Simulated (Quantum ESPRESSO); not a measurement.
A calculation with Quantum ESPRESSO 7.5 of CuCl2 (native input, structure typed inline):

pw.in

```
&CONTROL
  calculation = 'scf'
  prefix = 'pwscf'
  outdir = './tmp'
  pseudo_dir = './pseudo'
  tprnfor = .true.
  tstress = .true.
  disk_io = 'low'
/
&SYSTEM
  ibrav = 0
  nat = 3
  ntyp = 2
  ecutwfc = 55
  ecutrho = 440
  nbnd = 19
  occupations = 'smearing'
  smearing = 'fd'
  degauss = 0.00367493
/
&ELECTRONS
  conv_thr = 6d-10
  electron_maxstep = 120
  mixing_beta = 0.5
/
ATOMIC_SPECIES
Cu    63.5460 Cu.paw.z_11.ld1.psl.v1.0.0-low.upf
Cl    35.4500 cl_pbe_v1.4.uspp.F.UPF
CELL_PARAMETERS angstrom
   4.5206480000    0.0000000000    0.0000000000
   0.0000000000    4.5206480000    0.0000000000
   0.0000000000    0.0000000000    4.3177120000
ATOMIC_POSITIONS crystal
Cu     0.0000000000    0.0000000000    0.0000000000
Cl     0.0000000000    0.5000000000    0.0000000000
Cl     0.5000000000    0.0000000000    0.0000000000
K_POINTS automatic
6 6 6 0 0 0
```

The input pp_density.in:

```
&INPUTPP
  prefix = 'pwscf'
  outdir = './tmp'
  filplot = 'density.dat'
  plot_num = 0
/
&PLOT
  nfile = 1
  filepp(1) = 'density.dat'
  iflag = 3
  output_format = 6
  fileout = 'density.cube'
/
```

The input pp_potential.in:

```
&INPUTPP
  prefix = 'pwscf'
  outdir = './tmp'
  filplot = 'potential.dat'
  plot_num = 11
/
&PLOT
  nfile = 1
  filepp(1) = 'potential.dat'
  iflag = 3
  output_format = 6
  fileout = 'potential.cube'
/
```

Potentials or basis: SSSP 1.3 efficiency PBE.

Run with:

```bash
$ OMP_NUM_THREADS=1 pw.x -in pw.in > pw.out
$ OMP_NUM_THREADS=1 pp.x -in pp_density.in > pp_density.out
$ OMP_NUM_THREADS=1 pp.x -in pp_potential.in > pp_potential.out
```

Measurements of this composition are mostly on another form, of space group No. 12.

Q: Write the same calculation in another form: ASE script, structure from a P1 CIF.

A: As run:

run.py

```python
import numpy as np
from ase.calculators.espresso import Espresso, EspressoProfile
from ase.io import read

atoms = read('CuCl2.cif')

input_data = {
    'control': {'calculation': 'scf', 'prefix': 'pwscf', 'outdir': './tmp', 'tprnfor': True, 'tstress': True, 'disk_io': 'nowf'},
    'system': {'ecutwfc': 55.0, 'ecutrho': 440.0, 'nbnd': 19, 'occupations': 'smearing', 'smearing': 'fd', 'degauss': 0.00367493},
    'electrons': {'conv_thr': 6e-10, 'electron_maxstep': 120, 'mixing_beta': 0.5},
}
pseudopotentials = {'Cu': 'Cu.paw.z_11.ld1.psl.v1.0.0-low.upf', 'Cl': 'cl_pbe_v1.4.uspp.F.UPF'}
profile = EspressoProfile(command='pw.x', pseudo_dir='pseudo')
dft = Espresso(profile=profile, input_data=input_data, pseudopotentials=pseudopotentials, kpts=(6, 6, 6), koffset=(0, 0, 0))
atoms.calc = dft

print(f'energy {atoms.get_potential_energy():.8f} eV')
print('forces (eV/A)')
print(np.round(atoms.get_forces(), 6))
print('stress (eV/A^3, Voigt)')
print(np.round(atoms.get_stress(), 8))
print(f'Fermi level {dft.get_fermi_level():.4f} eV')
```

CuCl2.cif

```cif
data_CuCl2
_cell_length_a 4.52064800
_cell_length_b 4.52064800
_cell_length_c 4.31771200
_cell_angle_alpha 90.00000000
_cell_angle_beta 90.00000000
_cell_angle_gamma 90.00000000
_space_group_name_H-M_alt 'P1'
_space_group_name_Hall 'P 1'
_space_group_IT_number 1
loop_
_space_group_symop_operation_xyz
'x,y,z'
loop_
_atom_site_label
_atom_site_type_symbol
_atom_site_symmetry_multiplicity
_atom_site_Wyckoff_symbol
_atom_site_fract_x
_atom_site_fract_y
_atom_site_fract_z
_atom_site_occupancy
Cu1 Cu 1 a 0.0000000000 0.0000000000 0.0000000000 1
Cl1 Cl 1 a 0.0000000000 0.5000000000 0.0000000000 1
Cl2 Cl 1 a 0.5000000000 0.0000000000 0.0000000000 1
```

Potentials or basis: SSSP 1.3 efficiency PBE.

Launch:

```console
$ OMP_NUM_THREADS=1 python run.py
```

Both were run:

|  | native input, structure typed inline | ASE script, structure from a P1 CIF |
| --- | --- | --- |
| Pressure | 0.2 GPa | 0.2 GPa |
| Band gap on the k mesh | none (metal or under the smearing width) | none (metal or under the smearing width) |

Keys that steer only the numerical path or the files written may differ.

Caveat: this functional lacks dispersion, which binds the layers, so the pressure and a relaxed spacing across them are unreliable; an odd number of electrons without spin polarisation forces a metal; a magnetic or distorted state may lie lower; the run has no spin polarisation; semilocal functionals often make such compounds metallic where correlation or magnetic order opens a gap, which also shifts bond lengths.

Of two timed runs behind this (PBE single point; inputs of 3 atoms), the shorter took 71 s of wall time and the longer 72 s, on one thread of Intel Xeon Platinum 8488C (Sapphire Rapids). The hosts were shared with other jobs.
